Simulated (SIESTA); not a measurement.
KNiF3:

```
Ni K F
1.0
     4.00000    0.00000    0.00000
     0.00000    4.00000    0.00000
     0.00000    0.00000    4.00000
Ni K F
1 1 3
Direct
  0.50000 0.50000 0.50000
  0.00000 0.00000 0.00000
  0.50000 0.00000 0.50000
  0.00000 0.50000 0.50000
  0.50000 0.50000 0.00000
```

Base run:

| Quantity | Value |
| --- | --- |
| Program | SIESTA 5.4.2 |
| Functional | LDA |
| Potentials or basis | PseudoDojo 0.4 standard (LDA files) |
| Basis | DZP (energy shift 0.003 Ry; two zetas on semicore shells; d shell added on K) |
| Grid cutoff | 800 Ry |
| Energy shift | 0.003 Ry |
| k mesh | 7 × 7 × 7 |
| Occupations | fermi-dirac, width 0.05 eV |
| Spin | collinear spin, ferromagnetic start |
| Starting moments | [1.0, 0.0, 0.0, 0.0, 0.0] μB |

Its results: band gap on the k mesh none (metal or under the smearing width); pressure -8.2 GPa; net moment 0.49 μB per cell; site moments Ni +0.44; K -0.00; F +0.02 μB.

**Question.** The run is repeated on the same cell with these changes: functional from LDA to PBEsol; potentials or basis from PseudoDojo 0.4 standard (LDA files) to PseudoDojo 0.4 standard (PBEsol files). What comes out?

**Answer.** Band gap on the k mesh 0.45 eV, indirect (least direct gap 0.72 eV); pressure 0.1 GPa; net moment 2.00 μB per cell; site moments Ni +1.74; K -0.01; F +0.09 μB.

Caveats: short orbitals over semicore shells can move pressures by several GPa; the basis of atomic orbitals isn't converged, which shifts pressures, moduli and gaps; a cell with one magnetic atom can't hold antiferromagnetic order, which such compounds often take; semilocal functionals often make such compounds metallic where correlation or magnetic order opens a gap, which also shifts bond lengths (some runs).

A k mesh can miss the band edges.

Not every run made on this cell is shown here.

Wall-clock times with 5 atoms in the input: PBEsol band structure, 3.9 min; LDA band structure, 22 min. They ran on one thread of Arm Neoverse V1. Launch command: `siesta KNiF3.fdf > KNiF3.out 2>&1`. Each time covers all that its run computed. The hosts were shared, so the times are rough.
